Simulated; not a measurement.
# Ca: a faulty run and its cure

Someone meant to compute Ca with PBE, plane waves and PAW and wrote this input.

```yaml
crystal:
  lattice:
    - [1.971275995, -3.39549018, 0.0]
    - [1.971275995, 3.39549018, 0.0]
    - [0.0, 0.0, 6.50911174]
  atoms:
    - { symbol: Ca, position: [0.8355866, 0.1644134, 0.25] }
    - { symbol: Ca, position: [0.1644134, 0.8355866, 0.75] }
basis:
  ecutwfc: 420
kpoints:
  mp_grid: { grid: [12, 12, 8] }
hamiltonian:
  xc: pbe
scf:
  occupations: { method: gaussian, width: 0.1 }
  max_iter: 12
  convergence: { dr2_threshold: "1e-19 eV" }
output:
  forces: true
  stress: true
  eigenvalues: true
```

The program printed (HF is the Harris–Foulkes energy, dr2 the density residual in eV):

```text
Pseudopotential: Ca, paw, valence charge 10, recommended cutoff 420 eV (normal)
Crystal: 2 atoms, lattice volume = 87.137 Å³
Basis set: ecut = 420 eV, 1729 PW (Γ), exchange–correlation on 54×54×90 points (8 copies of the dense FFT grid, shifted against one another)
Bands: 14, of which v1, the nominal top of the filled ones, is band 10 counted from 1 (9 counted from 0)
Symmetry: 8 space group operations
Space group: Cmcm (ITA 63), of the structure as read, at distance tolerance 4.4e-5 Å
k-points: 215 of 1152
Initial density: superposition of atomic densities, corrected by the library's trained network
SCF iter   1: HF=-3633.714317 eV  Δρ=1.47e-3  dr2=4.06e-3
SCF iter   2: HF=-3633.714740 eV  Δρ=9.74e-4  dr2=1.88e-3
SCF iter   3: HF=-3633.714525 eV  Δρ=2.12e-4  dr2=9.41e-5
SCF iter   4: HF=-3633.714513 eV  Δρ=5.31e-5  dr2=1.56e-6
   ...
SCF iter  10: HF=-3633.714516 eV  Δρ=9.30e-9  dr2=9.68e-14
SCF iter  11: HF=-3633.714516 eV  Δρ=2.07e-9  dr2=6.22e-15
SCF iter  12: HF=-3633.714516 eV  Δρ=5.08e-10  dr2=2.65e-16
Error: did not converge after 12 iterations: dr2 = 2.65e-16 (threshold 1.00e-19), under the density mixer `msr1`, which `scf.mixing.algorithm: auto` chose by the deck's other keys (type `scf.mixing.algorithm: msr1` to keep it); raise `scf.max_iter`, which need not help a stalled SCF …
```

Question: Why did this happen?

Answer: The fault is an SCF threshold too tight for the iterations allowed. The residual can't fall so far within the iterations allowed. The cure is the default threshold.

Mended input, as a difference:

```diff
 scf:
-  max_iter: 12
-  convergence: { dr2_threshold: "1e-19 eV" }
```

The mended run converges, with a pressure of -0.47 GPa, a largest force of 0.016 eV/Å, no gap.

This form isn't the element's structure at ambient conditions.

Run times: of two timed runs behind this (inputs of 2 atoms; 1 unconverged or failed), the shorter lasted 6.3 s of wall time and the longer 6.7 s, on 2 threads (processor not recorded). The program was a development build.
